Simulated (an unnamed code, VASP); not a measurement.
## One calculation of CuO (Tenorite), two programs

The input INCAR:

```
SYSTEM = CuO
PREC     = Accurate       ! precision mode
ENCUT    = 520            ! plane-wave cutoff, eV
EDIFF    = 1E-6           ! SCF threshold, eV
ISMEAR   = 0              ! smearing method
SIGMA    = 0.027000000000000003 ! smearing width, eV
LREAL    = .FALSE.        ! projectors in reciprocal space
LASPH    = .TRUE.         ! aspherical terms in the spheres
NELM     = 80             ! most SCF steps
ALGO     = Normal         ! electronic algorithm
ISIF     = 2              ! what is computed and relaxed
LWAVE    = .FALSE.        ! write WAVECAR
LCHARG   = .TRUE.         ! write CHGCAR
GGA      = PE             ! functional
LELF     = .TRUE.         ! ELF
LVHAR    = .TRUE.       
NBANDS   = 25             ! bands
```

The input KPOINTS:

```
Automatic mesh
0
G
  10 10 5
  0 0 0
```

POSCAR

```
CuO
1.0
    2.3418500000     -1.7113000000      0.0000000000
    2.3418500000      1.7113000000      0.0000000000
   -0.8500274268      0.0000000000      5.0578693947
Cu O
2 2
Direct
    0.5000000000      0.0000000000      0.5000000000
    0.0000000000      0.5000000000      0.0000000000
    0.4184000000      0.5816000000      0.7500000000
    0.5816000000      0.4184000000      0.2500000000
```

input.yaml

```yaml
crystal:
  lattice:
    - [2.34185, -1.7113, 0.0]
    - [2.34185, 1.7113, 0.0]
    - [-0.8500274268, 0.0, 5.0578693947]
  atoms:
    - { symbol: Cu, position: [0.5, 0.0, 0.5] }
    - { symbol: Cu, position: [0.0, 0.5, 0.0] }
    - { symbol: O, position: [0.4184, 0.5816, 0.75] }
    - { symbol: O, position: [0.5816, 0.4184, 0.25] }
hamiltonian:
  xc: pbe
  pseudopotentials: { kind: paw }
kpoints:
  mp_grid: { grid: [10, 10, 5] }
scf:
  occupations: { method: gaussian, width: 0.027 }
output:
  forces: true
  stress: true
  eigenvalues: true
  write_density: true
  write_potential: true
  elf: true
  volumetric_format: npy
```

Alike in both runs: task single point; functional PBE; k mesh 10 × 10 × 5; occupations gaussian, width 0.027 eV; no spin polarisation.

|  | VASP | unnamed code |
| --- | --- | --- |
| version | VASP 6.6.1 | unnamed code |
| potentials or method | VASP PAW PBE potentials, release 64 (Cu, O) | unnamed-code PAW |
| plane-wave cutoff (eV) | 520 | 420 |
| valence electrons in the cell | 34 | 50 |

|  | VASP | unnamed code | unnamed code less VASP |
| --- | --- | --- | --- |
| gap on the k mesh at the Fermi level (eV) | none | none | - |
| pressure (GPa) | 6.4 | 5.7 | -0.74 |
| largest component of the traceless stress (GPa) | 1.34 | 1.28 | -0.063 |
| rms of the force components (eV/Å) | 0.089 | 0.107 | +0.0178 |

Atom by atom the forces differ by 0.018 eV/Å (rms over components). A gap of «none» marks a metal or a gap that the smearing closes. The functional is the same, so the differences come from potentials, cutoffs and numerics. The two sets of potentials don't hold the same shells in valence.

Caveats: the run has no spin polarisation; semilocal functionals often make such compounds metallic where correlation or magnetic order opens a gap, which also shifts bond lengths; the pressure holds a Pulay correction of +0.7 GPa for the finite cutoff (unnamed code). With open d or f shells a metallic result of PBE can be an artefact of self-interaction; +U or a hybrid may open a gap.

How long it took:

- unnamed code: 10 s of wall time on 2 threads of an Intel Xeon at 2.5 GHz (Skylake/Cascade Lake), started by `dft run input.yaml --threads 2 --pin off --max-ram 5632MiB --backend cpu --events-out ev --progress --plain --runs-dir out`.

Each time is that of a single run on a shared host, so it is rough. A run may also have computed things that aren't shown. The unnamed code was a development build.
